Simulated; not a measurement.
## ZnP4H16N2O16: ¹⁴N nuclear quadrupole resonance

Cell: a Materials Project structure (computed, not necessarily an observed phase).

Space group P-1 (No. 2); a = 7.1477, b = 7.4193, c = 7.8386 Å, α = 80.73°, β = 71.09°, γ = 89.75°.

```
site  Wyckoff  site symmetry       x       y       z
  Zn       1c             -1  0.0000  0.5000  0.0000
  H2       2i              1  0.4263  0.2819  0.3286
  H4       2i              1  0.5546  0.3165  0.1002
  H6       2i              1  0.3238  0.3927  0.1759
  H7       2i              1  0.6439  0.8349  0.8108
  H8       2i              1  0.8799  0.2982  0.3475
 H11       2i              1  0.1221  0.8344  0.7942
 H12       2i              1  0.2423  0.9790  0.0227
 H14       2i              1  0.4338  0.7263  0.4227
 P18       2i              1  0.1652  0.7460  0.2574
 P20       2i              1  0.7540  0.7832  0.2584
   N       2i              1  0.4157  0.2890  0.1983
 O24       2i              1  0.9288  0.7624  0.3493
 O25       2i              1  0.0585  0.7209  0.7808
 O27       2i              1  0.7629  0.3089  0.5812
 O28       2i              1  0.7458  0.0569  0.8446
 O29       2i              1  0.7976  0.3844  0.8809
 O32       2i              1  0.7679  0.9799  0.1592
 O34       2i              1  0.5709  0.7510  0.4401
 O36       2i              1  0.7601  0.6372  0.1432
```

One atom of each set is listed.

Method: Kohn–Sham DFT, PBE, plane waves and PAW, scalar-relativistic, 420 eV cutoff, Γ-centred 4×4×4 k-points, Fermi–Dirac smearing 0.02 eV.

¹⁴N: I = 1, Q = 20.44 mb (year-2017 value). Static lattice, zero field.

Task: At which frequencies do the ¹⁴N NQR lines lie?

Result: For I = 1 the lines are ν± = (3/4)|C_Q|(1 ± η/3) and ν₀ = |C_Q|η/2.

```csv
site,atoms,V_zz (10²¹ V/m²),C_Q (MHz),η,line frequencies (MHz)
N,2,0.41,0.202,0.96,"0.0970, 0.103, 0.200"
```

Hardware: 1 thread of Intel Xeon Processor @ 2.50GHz (Skylake/Cascade Lake) (x86_64; 62 cores open to the job, memory cap 3.0 GiB, no GPU), a shared host with a load of 0.9 a core. Wall time 5.5 min, CPU time 5.4 min, peak memory 1.4 GiB.
